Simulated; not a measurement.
Straining CaHg

The calculation used an electronic-structure code, DFT PBE, scalar-relativistic, plane waves, PAW. Run with 420 eV cutoff, 12×12×12 k-mesh, Gaussian smearing of 0.10 eV, no spin polarisation.

Starting point, cell and atoms relaxed:

```xyz
2
Lattice="3.7995 0.0000 0.0000 0.0000 3.7995 0.0000 0.0000 0.0000 3.7995" Properties=species:S:1:pos:R:3 pbc="T T T"
Ca    0.0000    0.0000    0.0000
Hg    1.8998    1.8998    1.8998
```

Deformation: biaxial strain in the a-b plane, with the length and tilt of c and the atoms relaxed, all within the symmetry that the strain leaves. Energies are extrapolated to zero smearing.

Spin–orbit coupling is left out, which can shift energies with elements as heavy as these.

```csv
strain (%),ΔE (meV/atom),a (Å),b (Å),c (Å)
-6.0,30.3,3.572,3.572,4.071
-4.0,12.3,3.648,3.648,3.985
-2.0,2.4,3.724,3.724,3.896
+0.0,0.0,3.800,3.800,3.800
+2.0,2.5,3.875,3.875,3.723
+4.0,13.4,3.951,3.951,3.686
+6.0,32.6,4.027,4.027,3.645
```

Does one stiffness describe the whole range?

No: the innermost pair of points gives (1/V) d²E/dε² = 72 GPa and a cubic fit over all points 104 GPa, so terms beyond the third order count over this range.

How does the free axis c answer a small strain?

Between the innermost points its strain is -1.14 times the applied one.

Wall times with 2 atoms in the input, where recorded: PBE single point, 4.4 s; PBE cell relaxation (6 runs), 33 to 42 s each. They ran on one thread (processor not recorded). The times give a sense of scale, and aren't a controlled comparison. The program was a development build.
